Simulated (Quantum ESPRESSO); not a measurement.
MnH2O2 (Pyrochroite):

```xyz
5
Lattice="3.2500 0.0000 0.0000 -1.6250 2.8146 0.0000 0.0000 0.0000 4.4800" Properties=species:S:1:pos:R:3 pbc="T T T"
Mn    0.0000    0.0000    0.0000
O     1.6250    0.9382    3.4675
O     0.0000    1.8764    1.0125
H     1.6250    0.9382    2.4819
H     0.0000    1.8764    1.9981
```

| Property | Result |
| --- | --- |
| Program | Quantum ESPRESSO 7.5 |
| Task | single point |
| Functional | PBE |
| Potentials or basis | SSSP 1.3 efficiency PBE |
| Cutoff | 884 eV |
| Density cutoff | 10612 eV |
| k mesh | 9 × 9 × 6 |
| Occupations | fermi-dirac, width 0.05 eV |
| Spin | collinear spin, ferromagnetic start |
| Starting moments | [4.0, 0.0, 0.0, 0.0, 0.0] μB |

On this cell: pressure 10.7 GPa; largest force 1.307 eV/Å; net moment 5.00 μB per cell; site moments Mn +4.12; O +0.05; H +0.01 μB; band gap on the k mesh 0.28 eV, indirect (least direct gap 0.46 eV).

The same run follows on a disturbed copy (atoms moved at random, drawn with an rms of 0.05 Å):

```
Mn O H
1.0
     3.25000    0.00000    0.00000
    -1.62500    2.81458    0.00000
     0.00000    0.00000    4.48000
Mn O H
1 2 2
Direct
  0.99706 0.98928 0.99810
  0.67188 0.34372 0.78461
  0.34697 0.68300 0.20710
  0.65635 0.33519 0.54890
  0.33304 0.66678 0.44588
```

Problem. What does the disturbed cell give?

Solution. The energy moves by +91.6 meV/atom; pressure 8.1 GPa; largest force 4.580 eV/Å; net moment 5.00 μB per cell; site moments Mn +4.01; O +0.06; H +0.01 μB; band gap on the k mesh none (metal or under the smearing width).

Forces in eV/Å, atoms in the order of the input:
```
Mn   0.020  0.568 -0.087
O   -0.073 -0.323 -4.181
O   -0.117 -0.425  4.559
H    0.137  0.045  2.653
H    0.034  0.135 -2.944
```

Stress tensor (GPa, compression positive):
```
17.03  0.10 -0.61
 0.10 16.63  0.29
-0.61  0.29 -9.27
```

Caveats: a cell with one magnetic atom can't hold antiferromagnetic order, which such compounds often take; an odd mesh through Γ misses points on the zone boundary, where band edges often lie (some runs); forces of over 1 eV/Å show positions far from the minimum, so gaps and moduli don't describe the material at rest (some runs); semilocal functionals often make such compounds metallic where correlation or magnetic order opens a gap, which also shifts bond lengths (some runs).

Of two timed runs behind this (PBE single point; inputs of 5 atoms), the shorter needed 2.9 min of wall time and the longer 10 min, on 2 threads of Arm Neoverse V2. Launch command: `OMP_NUM_THREADS=2 pw.x -in pw.in > pw.out`. The hosts were shared with other jobs.
